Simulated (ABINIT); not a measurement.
The system is ZrO2.

```xyz
3
Lattice="0.0000 2.5451 2.5451 2.5451 0.0000 2.5451 2.5451 2.5451 0.0000" Properties=species:S:1:pos:R:3 pbc="T T T"
Zr    0.0000    0.0000    0.0000
O     3.8176    3.8176    3.8176
O     1.2725    1.2725    1.2725
```

Measurements of this composition are mostly on another form, of space group No. 14.

Base run:

```yaml
Program: ABINIT 10.8.3 (patched build)
Functional: PBE
Potentials_or_basis: JTH PAW PBE v2.0
Cutoff: 626 eV
k_mesh: 9 × 9 × 9
Occupations: fermi-dirac, width 0.05 eV
Spin: no spin polarisation
```

Its results: band gap on the k mesh 3.40 eV, indirect (least direct gap 3.89 eV); pressure 3.1 GPa.

Problem. After a change of settings the same cell gave: band gap on the k mesh 3.33 eV, indirect (least direct gap 3.82 eV); pressure -4.3 GPa. Which change was it?
A. functional from PBE to r2SCAN; cutoff from 626 eV to 762 eV; fine-grid cutoff from 1224.51 eV to 1360.57 eV
B. functional from PBE to PBEsol
C. functional from PBE to LDA; potentials or basis from JTH PAW PBE v2.0 to JTH PAW LDA v2.0

Solution. B.

PBEsol binds more tightly than PBE, so the same cell stands under less pressure.

Caveats: an odd mesh through Γ misses points on the zone boundary, where band edges often lie (some runs); the PAW data sets were made with another functional, which shifts forces and pressure a little (some runs).

Wall-clock times with 3 atoms in the input: PBE single point, 22 s; LDA band structure, 48 s; PBEsol band structure, 55 s; r2SCAN band structure, 4.7 min. They ran on one thread of Arm Neoverse V2. Launch command: `abinit run.abi > log 2>&1`. This isn't a like-for-like benchmark. The hosts were shared, so the times are rough.
